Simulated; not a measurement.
NaIn: a run of the program with trial settings.

```yaml
crystal:
  lattice:
    - [0.0, 3.666, 3.666]
    - [3.666, 0.0, 3.666]
    - [3.666, 3.666, 0.0]
  atoms:
    - { symbol: Na, position: [0.0, 0.0, 0.0] }
    - { symbol: Na, position: [0.25, 0.25, 0.25] }
    - { symbol: In, position: [0.5, 0.5, 0.5] }
    - { symbol: In, position: [0.75, 0.75, 0.75] }
total_charge: -2
basis:
  ecutwfc: "14 Ha"
kpoints:
  mp_grid: { grid: [2, 2, 2] }
hamiltonian:
  xc: lda
scf:
  occupations: { method: gaussian, width: 0.1 }
  mixing: { algorithm: anderson, ndim: 6 }
  max_iter: 77
output:
  forces: true
  stress: true
  eigenvalues: true
```

Command:

```bash
dft run input.yaml --threads 1 --pin off --max-ram 1331MiB --backend cpu --events-out ev --progress --plain --runs-dir out
```

Output, shortened (HF is the Harris–Foulkes energy, dr2 the density residual in eV):

```text
Warning: basis.ecutwfc = 380.9594 eV is below the records' recommended 420 eV, and the density's cutoff is lower with it unless basis.ecutrho_ratio is high enough to keep the records' density cutoff: compare with a run at a higher cutoff
Pseudopotential: Na, paw, valence charge 9, recommended cutoff 420 eV (normal)
Pseudopotential: In, paw, valence charge 13, recommended cutoff 420 eV (normal)
Crystal: 4 atoms, lattice volume = 98.539 Å³
Basis set: ecut = 380.9594 eV, 1687 PW (Γ)
Bands: 28, of which v1, the nominal top of the filled ones, is band 23 counted from 1 (22 counted from 0)
Symmetry: 48 space group operations
Space group: Fd-3m (ITA 227), of the structure as read, at distance tolerance 4.6e-5 Å
k-points: 3 of 8
PAW frozen core: Na, regenerated for the run's functional, and the local potential with it (the file was generated under x = pbe(κ = 0.804, μ = 0.2195), c = pbe(β = 0.0667))
PAW frozen core: In, regenerated for the run's functional, and the local potential with it (the file was generated under x = pbe(κ = 0.804, μ = 0.2195), c = pbe(β = 0.0667))
Initial density: superposition of atomic densities (neutral atoms scaled as one to the charged cell's electrons: chi_scale 0, normalization atom), corrected by the library's trained network
SCF iter   1: HF=-13839.262799 eV  Δρ=1.37e-1  dr2=1.42e1
SCF iter   2: HF=-13833.415320 eV  Δρ=3.27e-2  dr2=1.18e0  κ⁻¹=1.0e0(r=1)
SCF iter   3: HF=-13832.894212 eV  Δρ=1.09e-2  dr2=1.46e-1  κ⁻¹=2.1e-3(r=2)
SCF iter   4: HF=-13832.825195 eV  Δρ=3.76e-3  dr2=8.72e-3  κ⁻¹=4.3e-6(r=3)
   ...
SCF iter   7: HF=-13832.819771 eV  Δρ=1.35e-4  dr2=9.54e-6  κ⁻¹=1.3e-7(r=5)
SCF iter   8: HF=-13832.819766 eV  Δρ=1.59e-5  dr2=2.19e-7  κ⁻¹=2.6e-6(r=5)
SCF iter   9: F=-13832.819766 eV  HF=-13832.819766 eV  Δρ=4.03e-6  dr2=8.24e-9
SCF 1 converged in 9 iterations: F = -13832.819766 eV  dr2 = 8.24e-9
SCF converged after 9 iterations
Stability not checked: this state was not tested for a lower state beside it, because the mixer in use, unlike msr1, does not test its closes by its own steps (another_mixer; see scf.mixing.algorithm and scf.lower_state_search)
Free energy (F): -13832.819766 eV
E sigma→0 (E₀):  -13832.819766 eV
Fermi energy:    7.032456 eV
--- Forces (eV/Å), atoms counted from 1 ---
  atom   1  Na     0.00000000     0.00000000    -0.00000000
  atom   2  Na     0.00000000    -0.00000000     0.00000000
  atom   3  In     0.00000000    -0.00000000     0.00000000
  atom   4  In    -0.00000000    -0.00000000    -0.00000000
--- Stress (GPa, compression-positive) ---
       -4.248152      -0.000000      -0.000000
        0.000000      -4.248152      -0.000000
        0.000000      -0.000000      -4.248152
  P = ⅓ Tr σ = -4.2482 GPa (-42.482 kbar)
```

Settings here are deliberately varied, not converged. The charged cell sits in a uniform compensating background.

Wall-clock times with 4 atoms in the input: LDA single point, 2.2 s; PBE single point, 3.3 s. They ran on one thread (processor not recorded). Each time covers all that its run computed. The program was a development build.
